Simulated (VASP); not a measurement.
The system is CuPd.

```
Pd Cu
1.0
     1.35458    0.78207    4.21895
    -1.35458    0.78207    4.21895
     0.00000   -1.56413    4.21895
Pd Cu
1 1
Direct
  0.50000 0.50000 0.50000
  0.00000 0.00000 0.00000
```

The cell comes from a database or a generator and needn't be the stable form of this composition.

| Property | Result |
| --- | --- |
| Program | VASP 6.6.1 |
| Task | relaxation of cell and atoms |
| Functional | LDA |
| Potentials or basis | VASP PAW LDA potentials, release 64 (Pd, Cu) |
| Cutoff | 600 eV |
| k mesh | 10 × 10 × 10 |
| Occupations | fermi-dirac, width 0.05 eV |
| Spin | no spin polarisation |

At the start: pressure -9.2 GPa; volume 13.41 Å³/atom.

**Question.** Where does the relaxation end?

**Answer.** Over 6 steps the energy falls by 20.2 meV/atom and the volume is 12.74 Å³/atom (-5.0 %); space group R-3m (No. 166, to 0.05 Å).

The path:
```tsv
step	energy change (eV)	largest force (eV/Å)	pressure (GPa)	volume (Å³)
1	0.0000	0.0000	-9.23	26.82
2	0.0287	0.0000	15.23	23.93
3	-0.0399	0.0000	-0.23	25.50
4	-0.0399	0.0000	0.11	25.47
5	-0.0404	0.0000	0.10	25.47
6	-0.0405	0.0000	0.08	25.47
```

Final structure:
```
Pd Cu
1.0
     1.32715    0.76623    4.17447
    -1.32715    0.76623    4.17447
     0.00000   -1.53246    4.17447
Pd Cu
1 1
Direct
  0.50000 0.50000 0.50000
  0.00000 0.00000 0.00000
```

Cost: the LDA cell relaxation behind this (2 atoms in its input) took 5.1 min of wall time on one MPI rank of Intel Xeon Platinum 8259CL (Skylake/Cascade Lake). The command was `mpirun -np 1 vasp_std > vasp.out`. The host was shared, so the time is rough.
